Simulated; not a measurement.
**BPO$_{4}$: hydrostatic pressure series**

These are results of DFT PBEsol, scalar-relativistic, plane waves, PAW, not measurements. (420 eV cutoff, 8×8×8 k-mesh, Gaussian smearing of 0.02 eV, no spin polarisation)

Reference structure (relaxed):

```
CELL_PARAMETERS angstrom
-2.18863 2.18863 3.33343
2.18863 -2.18863 3.33343
2.18863 2.18863 -3.33343
ATOMIC_POSITIONS crystal
B 0.25000 0.75000 0.50000
P 0.00000 0.00000 0.00000
O 0.26490 0.38626 0.39720
O 0.61374 0.01093 0.87863
O 0.98907 0.86770 0.60280
O 0.13230 0.73510 0.12137
```

Cell and atoms are relaxed at each pressure within the symmetry of the start, at zero temperature, so transitions that lower the symmetry aren't seen. The k-mesh given is that at zero pressure and may differ at others. a, b and c are the lengths of the cell vectors above. Gaps are Kohn–Sham gaps over the whole zone.

```csv
P (GPa),V (Å³/atom),V/V0,a (Å),b (Å),c (Å)
-2,11.08,1.041,4.597,4.597,4.597
0,10.65,1.000,4.549,4.549,4.549
2,10.28,0.966,4.509,4.509,4.509
5,9.81,0.921,4.458,4.458,4.458
10,9.19,0.863,4.398,4.398,4.398
20,8.34,0.784,4.328,4.328,4.328
40,7.37,0.692,4.267,4.267,4.267
```

Problem. What bulk modulus and pressure derivative fit these points?

Solution. A third-order Birch–Murnaghan fit gives B0 = 50 GPa and B0' = 4.2.

Problem. What does pressure do to the gap?

Solution. The gaps are 7.21 eV at -2 GPa, 7.33 eV at 0 GPa, 7.44 eV at 2 GPa, 7.57 eV at 5 GPa, 7.78 eV at 10 GPa, 7.60 eV at 20 GPa, 7.12 eV at 40 GPa.

Cost: 7 runs of about 6 core-minutes in all, on Intel Xeon 6975P-C (Granite Rapids) (shared hosts).